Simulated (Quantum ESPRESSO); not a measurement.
# ZrO (Fm-3m) in Quantum ESPRESSO: equation of state

How stiff is ZrO in PBE, and what volume does it want? The cell is scaled to several volumes.

All numbers are computed with Quantum ESPRESSO 7.5; they aren't measurements. Logs are shortened: lines on timing, memory, paths and dates and some standing lists are left out, and cuts for length are marked.

## 1. The structure

Symmetry: Fm-3m, No. 225, cubic system. Conventional cell: a = 4.620 Å, b = 4.620 Å, c = 4.620 Å, α = 90.00°, β = 90.00°, γ = 90.00°. Around Zr (site symmetry m-3m) lie 6 O at 2.31 Å. O (site symmetry m-3m) has 6 Zr at 2.31 Å as nearest neighbours.

## 2. Single point, PBE, 11.59 Å³/atom

File pw.in:

```
&CONTROL
  calculation = 'scf'
  prefix = 'pwscf'
  outdir = './tmp'
  pseudo_dir = './pseudo'
  tprnfor = .true.
  tstress = .true.
  disk_io = 'nowf'
/
&SYSTEM
  ibrav = 0
  nat = 2
  ntyp = 2
  ecutwfc = 55
  ecutrho = 440
  nbnd = 15
  occupations = 'smearing'
  smearing = 'fd'
  degauss = 0.00367493
/
&ELECTRONS
  conv_thr = 4d-10
  electron_maxstep = 120
  mixing_beta = 0.5
/
ATOMIC_SPECIES
Zr    91.2240 Zr_pbe_v1.uspp.F.UPF
O     15.9990 O.pbe-n-kjpaw_psl.0.1.UPF
CELL_PARAMETERS angstrom
   0.0000000000    2.2628439111    2.2628439111
   2.2628439111    0.0000000000    2.2628439111
   2.2628439111    2.2628439111    0.0000000000
ATOMIC_POSITIONS crystal
Zr     0.0000000000    0.0000000000    0.0000000000
O      0.5000000000    0.5000000000    0.5000000000
K_POINTS automatic
10 10 10 0 0 0
```

Potentials or basis: SSSP 1.3 efficiency PBE.

On the command line:

```
$ OMP_NUM_THREADS=1 pw.x -in pw.in > pw.out
```

pw.out:

```text
This program is part of the open-source Quantum ESPRESSO suite
     for quantum simulation of materials; please cite
         "P. Giannozzi et al., J. Phys.:Condens. Matter 21 395502 (2009);
         "P. Giannozzi et al., J. Phys.:Condens. Matter 29 465901 (2017);
         "P. Giannozzi et al., J. Chem. Phys. 152 154105 (2020);
     in publications or presentations arising from this work. More details at

     file O.pbe-n-kjpaw_psl.0.1.UPF: wavefunction(s)  2P renormalized
     Message from routine setup:
     using ibrav=0 with symmetry is DISCOURAGED, use correct ibrav instead

     Subspace diagonalization in iterative solution of the eigenvalue problem:
     a serial algorithm will be used

     G-vector sticks info
     --------------------
     sticks:   dense  smooth     PW     G-vecs:    dense   smooth      PW
     Sum        1111     559    169                24309     8609    1471

     Using Slab Decomposition

     bravais-lattice index     =            0
     lattice parameter (alat)  =       6.0474  a.u.
     unit-cell volume          =     156.3833 (a.u.)^3
     number of atoms/cell      =            2
     number of atomic types    =            2
     number of electrons       =        18.00
     number of Kohn-Sham states=           15
     kinetic-energy cutoff     =      55.0000  Ry
     charge density cutoff     =     440.0000  Ry
     scf convergence threshold =      4.0E-10
     mixing beta               =       0.5000
     number of iterations used =            8  plain     mixing
     Exchange-correlation= SLA  PW   PBX  PBC
                           (   1   4   3   4   0   0   0)

     celldm(1)=   6.047397  celldm(2)=   0.000000  celldm(3)=   0.000000
     celldm(4)=   0.000000  celldm(5)=   0.000000  celldm(6)=   0.000000

     crystal axes: (cart. coord. in units of alat)
               a(1) = (   0.000000   0.707107   0.707107 )
               a(2) = (   0.707107   0.000000   0.707107 )
               a(3) = (   0.707107   0.707107   0.000000 )

     reciprocal axes: (cart. coord. in units 2 pi/alat)
               b(1) = ( -0.707107  0.707107  0.707107 )
               b(2) = (  0.707107 -0.707107  0.707107 )
               b(3) = (  0.707107  0.707107 -0.707107 )

     PseudoPot. # 1 for Zr read from file:
     Zr_pbe_v1.uspp.F.UPF
     Pseudo is Ultrasoft + core correction, Zval = 12.0
     Generated by new atomic code, or converted to UPF format
     Using radial grid of  887 points,  6 beta functions with:
                l(1) =   0
                l(2) =   0
                l(3) =   1
                l(4) =   1
                l(5) =   2
                l(6) =   2
     Q(r) pseudized with  6 coefficients,  rinner =    1.200   1.200   1.200
                                                       1.200   1.200

     PseudoPot. # 2 for O  read from file:
     O.pbe-n-kjpaw_psl.0.1.UPF
     Pseudo is Projector augmented-wave + core cor, Zval =  6.0
     Generated using "atomic" code by A. Dal Corso  v.5.0.99 svn rev. 10869
     Shape of augmentation charge: BESSEL
     Using radial grid of 1095 points,  4 beta functions with:
                l(1) =   0
                l(2) =   0
                l(3) =   1
                l(4) =   1
     Q(r) pseudized with 0 coefficients

     atomic species   valence    mass     pseudopotential
     Zr               12.00    91.22400     Zr( 1.00)
     O                 6.00    15.99900     O ( 1.00)

     48 Sym. Ops., with inversion, found

   Cartesian axes

     site n.     atom                  positions (alat units)
         1        Zr     tau(   1) = (   0.0000000   0.0000000   0.0000000  )
         2        O      tau(   2) = (   0.7071068   0.7071068   0.7071068  )

     number of k points=    47  Fermi-Dirac smearing, width (Ry)=  0.0037
                       cart. coord. in units 2pi/alat
        k(    1) = (   0.0000000   0.0000000   0.0000000), wk =   0.0020000
        k(    2) = (   0.0707107   0.0707107  -0.0707107), wk =   0.0160000
        k(    3) = (   0.1414214   0.1414214  -0.1414214), wk =   0.0160000
        k(    4) = (   0.2121320   0.2121320  -0.2121320), wk =   0.0160000
        k(    5) = (   0.2828427   0.2828427  -0.2828427), wk =   0.0160000
        k(    6) = (  -0.3535534  -0.3535534   0.3535534), wk =   0.0080000
[... 39 lines left out ...]
        k(   46) = (  -0.0707107  -0.3535534   0.6363961), wk =   0.0480000
        k(   47) = (  -0.7071068   0.2828427   0.0000000), wk =   0.0240000

     Dense  grid:    24309 G-vectors     FFT dimensions: (  45,  45,  45)

     Smooth grid:     8609 G-vectors     FFT dimensions: (  30,  30,  30)

     Check: negative core charge=   -0.000001

     Initial potential from superposition of free atoms

     starting charge      17.9978, renormalised to      18.0000

     negative rho (up, down):  6.015E-02 0.000E+00
     Starting wfcs are   17 randomized atomic wfcs
     Checking if some PAW data can be deallocated...

     Self-consistent Calculation

     iteration #  1     ecut=    55.00 Ry     beta= 0.50
     Davidson diagonalization with overlap
     ethr =  1.00E-02,  avg # of iterations =  3.3

     negative rho (up, down):  6.053E-02 0.000E+00

     total energy              =    -140.87162430 Ry
     estimated scf accuracy    <       0.31758426 Ry

     iteration #  2     ecut=    55.00 Ry     beta= 0.50
     Davidson diagonalization with overlap
     ethr =  1.76E-03,  avg # of iterations =  2.0

     negative rho (up, down):  6.078E-02 0.000E+00

     total energy              =    -140.96640909 Ry
     estimated scf accuracy    <       0.22227192 Ry
[... 55 lines left out ...]
     iteration #  9     ecut=    55.00 Ry     beta= 0.50
     Davidson diagonalization with overlap
     ethr =  4.08E-11,  avg # of iterations =  2.0

     negative rho (up, down):  6.121E-02 0.000E+00

     total energy              =    -141.00752021 Ry
     estimated scf accuracy    <          1.2E-09 Ry

     iteration # 10     ecut=    55.00 Ry     beta= 0.50
     Davidson diagonalization with overlap
     ethr =  6.45E-12,  avg # of iterations =  2.0

     negative rho (up, down):  6.121E-02 0.000E+00

     End of self-consistent calculation

          k = 0.0000 0.0000 0.0000 (  1067 PWs)   bands (ev):

   -30.7711  -8.3625  -8.3625  -8.3625  -2.6704  13.2097  13.2097  13.2097
    18.2789  18.2789  18.2789  18.9352  20.4493  20.4493  27.7991

          k = 0.0707 0.0707-0.0707 (  1067 PWs)   bands (ev):

   -30.7548  -8.5489  -8.3723  -8.3723  -2.4776  12.7266  12.9317  12.9317
    18.3002  18.5278  18.5278  19.4933  20.9064  20.9064  28.5029

          k = 0.1414 0.1414-0.1414 (  1065 PWs)   bands (ev):

   -30.7117  -8.9903  -8.3977  -8.3977  -2.0176  11.6982  12.3167  12.3167
    18.4853  19.2171  19.2171  20.7676  22.0437  22.0437  30.1567

          k = 0.2121 0.2121-0.2121 (  1083 PWs)   bands (ev):

   -30.6579  -9.4700  -8.4288  -8.4288  -1.5111  10.6716  11.6980  11.6980
    19.0064  20.1965  20.1965  22.1025  23.4361  23.4361  31.1831
[... 203 lines left out ...]
   -30.5563  -9.3839  -8.9600  -8.7423  -1.8456  11.1724  11.8135  12.2503
    17.8957  20.2204  22.2735  22.8849  24.3911  27.9993  29.6710

          k =-0.0707-0.3536 0.6364 (  1082 PWs)   bands (ev):

   -30.5474  -9.3009  -9.0497  -8.8073  -1.8636  11.1534  12.0510  12.0899
    18.9358  18.9703  22.3371  23.1550  24.5029  29.0495  29.4391

          k =-0.7071 0.2828 0.0000 (  1074 PWs)   bands (ev):

   -30.5422  -9.2084  -9.0064  -8.9491  -2.0086  11.4293  12.1614  12.2684
    17.7391  19.9526  22.1162  23.4762  24.2430  29.0380  29.0900

     the Fermi energy is    19.3933 ev

!    total energy              =    -141.00752021 Ry
     estimated scf accuracy    <          9.8E-12 Ry
     smearing contrib. (-TS)   =      -0.00041910 Ry
     internal energy E=F+TS    =    -141.00710111 Ry

     The total energy is F=E-TS. E is the sum of the following terms:
     one-electron contribution =      -7.45722424 Ry
     hartree contribution      =      16.30382354 Ry
     xc contribution           =     -25.49816604 Ry
     ewald contribution        =    -114.84577269 Ry
     one-center paw contrib.   =      -9.50976168 Ry

     convergence has been achieved in  10 iterations

     negative rho (up, down):  6.121E-02 0.000E+00

     Forces acting on atoms (cartesian axes, Ry/au):

     atom    1 type  1   force =     0.00000000    0.00000000    0.00000000
     atom    2 type  2   force =     0.00000000    0.00000000    0.00000000

     Total force =     0.000000     Total SCF correction =     0.000000

     Computing stress (Cartesian axis) and pressure

     negative rho (up, down):  6.121E-02 0.000E+00
          total   stress  (Ry/bohr**3)                   (kbar)     P=       94.67
   0.00064356  -0.00000000  -0.00000000           94.67       -0.00       -0.00
  -0.00000000   0.00064356  -0.00000000           -0.00       94.67       -0.00
  -0.00000000  -0.00000000   0.00064356           -0.00       -0.00       94.67

=------------------------------------------------------------------------------=
   JOB DONE.
=------------------------------------------------------------------------------=
```

Wall time 14 s (1 thread of Intel Xeon Platinum 8488C (Sapphire Rapids), shared host); peak memory 0.15 GiB.

What came out:

```
Free energy            : -1918.5050 eV
Pressure               : 9.5 GPa
Band gap on the k mesh : none (metal or under the smearing width)
```

## 3. Single point, PBE, 11.83 Å³/atom

pw.in: that of step 2 with these lines changed.

```diff
@@ -29,5 +29,5 @@
 CELL_PARAMETERS angstrom
-   0.0000000000    2.2628439111    2.2628439111
-   2.2628439111    0.0000000000    2.2628439111
-   2.2628439111    2.2628439111    0.0000000000
+   0.0000000000    2.2787799567    2.2787799567
+   2.2787799567    0.0000000000    2.2787799567
+   2.2787799567    2.2787799567    0.0000000000
 ATOMIC_POSITIONS crystal
```

Potentials or basis: SSSP 1.3 efficiency PBE.

On the command line:

```
$ OMP_NUM_THREADS=1 pw.x -in pw.in > pw.out
```

Wall time 14 s (1 thread of Intel Xeon Platinum 8488C (Sapphire Rapids), shared host); peak memory 0.15 GiB.

It converged, with:

* Free energy: -1918.5276 eV
* Pressure: 4.9 GPa
* Band gap on the k mesh: none (metal or under the smearing width)

## 4. Single point, PBE, 12.08 Å³/atom

pw.in: that of step 3 with these lines changed.

```diff
@@ -29,5 +29,5 @@
 CELL_PARAMETERS angstrom
-   0.0000000000    2.2787799567    2.2787799567
-   2.2787799567    0.0000000000    2.2787799567
-   2.2787799567    2.2787799567    0.0000000000
+   0.0000000000    2.2944961772    2.2944961772
+   2.2944961772    0.0000000000    2.2944961772
+   2.2944961772    2.2944961772    0.0000000000
 ATOMIC_POSITIONS crystal
```

On the command line:

```
$ OMP_NUM_THREADS=1 pw.x -in pw.in > pw.out
```

Run time: 14 s. Hardware: 1 thread of Intel Xeon Platinum 8488C (Sapphire Rapids), shared host; peak memory 0.15 GiB.

The run converged. Its results:

```
Free energy            : -1918.5368 eV
Pressure               : 0.7 GPa
Band gap on the k mesh : none (metal or under the smearing width)
```

## 5. Single point, PBE, 12.33 Å³/atom

pw.in: that of step 4 with these lines changed.

```diff
@@ -29,5 +29,5 @@
 CELL_PARAMETERS angstrom
-   0.0000000000    2.2944961772    2.2944961772
-   2.2944961772    0.0000000000    2.2944961772
-   2.2944961772    2.2944961772    0.0000000000
+   0.0000000000    2.3100000000    2.3100000000
+   2.3100000000    0.0000000000    2.3100000000
+   2.3100000000    2.3100000000    0.0000000000
 ATOMIC_POSITIONS crystal
```

On the command line:

```
$ OMP_NUM_THREADS=1 pw.x -in pw.in > pw.out
```

Run time: 14 s. Hardware: 1 thread of Intel Xeon Platinum 8488C (Sapphire Rapids), shared host; peak memory 0.16 GiB.

The run converged. Its results:

```yaml
Free_energy: -1918.5332 eV
Pressure: -3.3 GPa
Band_gap_on_the_k_mesh: none (metal or under the smearing width)
```

## 6. Single point, PBE, 12.57 Å³/atom

pw.in: that of step 5 with these lines changed.

```diff
@@ -29,5 +29,5 @@
 CELL_PARAMETERS angstrom
-   0.0000000000    2.3100000000    2.3100000000
-   2.3100000000    0.0000000000    2.3100000000
-   2.3100000000    2.3100000000    0.0000000000
+   0.0000000000    2.3252984591    2.3252984591
+   2.3252984591    0.0000000000    2.3252984591
+   2.3252984591    2.3252984591    0.0000000000
 ATOMIC_POSITIONS crystal
```

Potentials or basis: SSSP 1.3 efficiency PBE.

On the command line:

```
$ OMP_NUM_THREADS=1 pw.x -in pw.in > pw.out
```

Wall time 15 s (1 thread of Intel Xeon Platinum 8488C (Sapphire Rapids), shared host); peak memory 0.16 GiB.

The run converged. Its results:

* Free energy: -1918.5178 eV
* Pressure: -6.9 GPa
* Band gap on the k mesh: none (metal or under the smearing width)

## 7. Single point, PBE, 12.82 Å³/atom

pw.in: that of step 6 with these lines changed.

```diff
@@ -29,5 +29,5 @@
 CELL_PARAMETERS angstrom
-   0.0000000000    2.3252984591    2.3252984591
-   2.3252984591    0.0000000000    2.3252984591
-   2.3252984591    2.3252984591    0.0000000000
+   0.0000000000    2.3403982228    2.3403982228
+   2.3403982228    0.0000000000    2.3403982228
+   2.3403982228    2.3403982228    0.0000000000
 ATOMIC_POSITIONS crystal
```

On the command line:

```
$ OMP_NUM_THREADS=1 pw.x -in pw.in > pw.out
```

It took 15 s on 1 thread of Intel Xeon Platinum 8488C (Sapphire Rapids), shared host; peak memory 0.16 GiB.

It converged, with:

| Property | Result |
| --- | --- |
| Free energy | -1918.4921 eV |
| Pressure | -10.0 GPa |
| Band gap on the k mesh | none (metal or under the smearing width) |

## 8. Single point, PBE, 13.07 Å³/atom

pw.in: that of step 7 with these lines changed.

```diff
@@ -29,5 +29,5 @@
 CELL_PARAMETERS angstrom
-   0.0000000000    2.3403982228    2.3403982228
-   2.3403982228    0.0000000000    2.3403982228
-   2.3403982228    2.3403982228    0.0000000000
+   0.0000000000    2.3553056198    2.3553056198
+   2.3553056198    0.0000000000    2.3553056198
+   2.3553056198    2.3553056198    0.0000000000
 ATOMIC_POSITIONS crystal
```

On the command line:

```
$ OMP_NUM_THREADS=1 pw.x -in pw.in > pw.out
```

It took 14 s on 1 thread of Intel Xeon Platinum 8488C (Sapphire Rapids), shared host; peak memory 0.16 GiB.

It converged, with:

| Quantity | Value |
| --- | --- |
| Free energy | -1918.4575 eV |
| Pressure | -12.7 GPa |
| Band gap on the k mesh | none (metal or under the smearing width) |

## 9. Equation of state, PBE

Potentials or basis: SSSP 1.3 efficiency PBE.

No new run: the results of the series are fitted here.

What came out:

```
Equilibrium volume                      : 12.13 Å³/atom
Bulk modulus                            : 198 GPa
Pressure derivative of the bulk modulus : 3.8 (rough: it moves with the points fitted)
```

Energy against volume, from the lowest point:
| volume (Å³/atom) | energy (meV/atom) |
| --- | --- |
| 11.587 | 15.87 |
| 11.833 | 4.60 |
| 12.080 | 0.00 |
| 12.326 | 1.79 |
| 12.573 | 9.47 |
| 12.819 | 22.33 |
| 13.066 | 39.64 |
